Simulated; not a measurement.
NbRh:

```
Rh Nb
1.0
     2.84200    0.00000    0.00000
     0.00000    2.84200    0.00000
     0.00000    0.00000    3.80900
Rh Nb
1 1
Direct
  0.50000 0.50000 0.50000
  0.00000 0.00000 0.00000
```

Base run:

* Program: an electronic-structure code
* Functional: LDA
* Potentials or basis: built-in PAW
* Cutoff: 420 eV
* Density cutoff: 1680 eV
* k mesh: 9 × 9 × 7
* Occupations: fermi-dirac, width 0.05 eV
* Spin: no spin polarisation

Its results: band gap on the k mesh none (metal or under the smearing width); pressure -6.0 GPa.

Q: The run is repeated on the same cell with these changes: functional from LDA to PBEsol. What comes out?

A: Band gap on the k mesh none (metal or under the smearing width); pressure -1.0 GPa.

PBEsol binds less tightly than LDA, so the same cell stands under more pressure.

Caveats: the PAW data sets come from PBE, with cores solved anew for the run's functional, which leaves a small shift of forces and pressure.

Not every run made on this cell is shown here.

Wall time of the runs with 2 atoms in the input: PBEsol band structure, 2.1 s on 2 threads of Arm Neoverse V1; LDA band structure, 2.5 s on 2 threads of Arm Neoverse V2. This isn't a like-for-like benchmark. The hosts were shared, so the times are rough. The program was a development build.
